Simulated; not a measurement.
Runs of the program on MnPd. Symmetry: P4/mmm, No. 123, tetragonal system. The conventional cell has a = 2.877 Å, b = 2.877 Å, c = 3.585 Å, α = 90.00°, β = 90.00°, γ = 90.00°. Around Pd (site symmetry 4/mmm) lie 8 Mn at 2.71 Å and 4 Pd at 2.88 Å. Mn (site symmetry 4/mmm) has 8 Pd at 2.71 Å and 4 Mn at 2.88 Å as nearest neighbours.

```tsv
task	level	cell	k mesh	cutoff (eV)	smearing	atoms under strain	points for each segment of the path	mesh quality	gap on the mesh (eV)	pressure (GPa)	moment (μB)	relaxed volume (Å³/atom)
single point	PBE	as given	9 × 9 × 8	420	gaussian 0.05 eV	-	-	not flagged	none	3.1	4.37	-
relaxation of cell and atoms	BLYP	relaxed	9 × 9 × 8	420	fermi-dirac 0.05 eV	-	-	not flagged	-	0.0	4.44	15.99
elastic constants	PBEsol	as given	7 × 7 × 6	420	fermi-dirac 0.05 eV	relaxed	-	not flagged	none	-4.1	4.39	-
relaxation of cell and atoms	revPBE	relaxed	9 × 9 × 8	420	fermi-dirac 0.05 eV	-	-	not flagged	none	0.0	4.47	15.55
band structure	HSEsol	as given	5 × 5 × 4	420	fermi-dirac 0.05 eV	-	4	coarse	none	(a)	(c)	-
band structure	revPBE	as given	9 × 9 × 8	420	fermi-dirac 0.05 eV	-	14	not flagged	none	(b)	4.39	-
relaxation of cell and atoms	RPBE+D3(BJ)	relaxed	9 × 9 × 8	420	fermi-dirac 0.05 eV	-	-	not flagged	none	0.0	4.32	13.09
band structure	BLYP	as given	9 × 9 × 8	420	fermi-dirac 0.05 eV	-	14	not flagged	none	10.0	4.33	-
relaxation of cell and atoms	PBEsol+D4	relaxed	9 × 9 × 8	420	fermi-dirac 0.05 eV	-	-	not flagged	-	0.0	(d)	14.25
band structure	r2SCAN	as given	9 × 9 × 8	500	fermi-dirac 0.05 eV	-	14	not flagged	none	1.8	4.49	-
relaxation of cell and atoms	RPBE	relaxed	9 × 9 × 8	420	fermi-dirac 0.05 eV	-	-	not flagged	-	0.0	4.48	15.70
single point	PBEsol	as given	9 × 9 × 8	420	gaussian 0.02 eV	-	-	not flagged	none	-4.3	4.37	-
```

Alike in all rows: potentials or basis built-in PAW; spin collinear, ferromagnetic start.

Task: Fill in the values left out.

Result: (a) 1.7; (b) 6.4; (c) 4.77; (d) 4.42.

Caveats: some runs use coarse meshes; the PAW data sets come from PBE, with cores solved anew for the run's functional, which leaves a small shift of forces and pressure (some runs); the plane-wave basis is chosen anew once the cell has moved, so the energies of steps on either side of that aren't comparable (some runs); the magnetic or orbital state may not be the lowest (some runs); the cell is more than 3 GPa from zero pressure, which shifts response properties (some runs); elastic constants of metals need much finer meshes, so these are rough (some runs); the thresholds are loose for stress (some runs); the volume moved by -12 % from the deposited cell, more than functionals usually miss (some runs).

A k mesh can miss the band edges, and the runs leave out spin-orbit coupling on Pd.

A gap of «none» marks a metal or a gap under the smearing width.

Run times: 12 timed runs behind this (inputs of 2 atoms) took 3.5 s to 3.5 min of wall time each (median 11 s), on 2 threads of various AMD EPYC, Arm Neoverse and Intel Xeon processors. Of these: revPBE band structure, 3.5 s; PBEsol single point, 3.8 s; r2SCAN band structure, 7.6 s; PBEsol elastic-constant run, 12 s; revPBE cell relaxation, 13 s; HSEsol band structure, 3.5 min. Launch command: `dft run input.yaml --threads 2 --pin off --max-ram 5632MiB --backend cpu --events-out ev --progress --plain --runs-dir out`. Each time covers all that its run computed. The hosts were shared with other jobs. The program was a development build.
